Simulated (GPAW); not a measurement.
**How the band gap moves from PBEsol to r2SCAN**

Computed band gap (eV) at each level. Gaps hold for the cell as given (a database cell, not always the measured one). They are the smaller of the mesh's gap and, where one was run, the band path's. Brackets give the space group and the cell's volume in Å³ per atom. Not every cell is the stable form of its formula. Spin polarisation and spin-orbit coupling are off unless named.

- PBEsol: GPAW (PAW data sets generated for this functional); cutoffs 600 to 800 eV; k meshes of 75 to 343 points
- r2SCAN: GPAW (GPAW PAW data sets (gpaw-data 1.2.1), made for PBE); cutoffs 600 to 800 eV; k meshes of 75 to 343 points

```csv
crystal,PBEsol,r2SCAN
"BaH2 (P6_3/mmc, 6 atoms; 17.40)",1.46,2.16
"BiTeBr (P3m1, 3 atoms; 36.50)",1.14,1.51
TlI (Pm-3m; 36.99),1.49,?
"BaF2 (P6_3/mmc, 6 atoms; 17.81)",5.75,6.63
"BiClO (P4/nmm, 6 atoms; 18.49)",2.48,?
CsH (Fm-3m; 32.40),2.14,?
"CaC2 (I4/mmm, 3 atoms; 15.97)",1.22,1.66
"TaCuN2 (R-3m, 4 atoms; 12.38)",0.86,1.28
```

Question: Estimate the r2SCAN values left open from the trend in the other rows.

Answer: The rows shown shift by +0.44 eV in the median. The runs gave TlI 1.92; BiClO 3.00; CsH 2.67 eV. Over all rows, from the values as printed: r2SCAN lies above PBEsol in 8 of 8 crystals, with a median shift of +0.48 eV (+0.37 eV for BiTeBr to +0.88 eV for BaF2); a straight line gives r2SCAN ≈ 1.09 × PBEsol + 0.35 eV with a scatter of 0.09 eV. No column holds spin-orbit coupling, which bears on the band edges of BiTeBr, TlI, BiClO, TaCuN2. Columns can differ in potentials within a row, which adds scatter of its own.

Wall time of the runs with 2 to 6 atoms in the input: PBEsol band structure (8 runs), 37 s to 7.4 min each on one thread; r2SCAN band structure (8 runs), 2.5 to 16 min each on 1 to 4 threads or MPI ranks. They ran on various AMD EPYC, Arm Neoverse and Intel Xeon processors. Each time covers all that its run computed. The hosts were shared, so the times are rough.
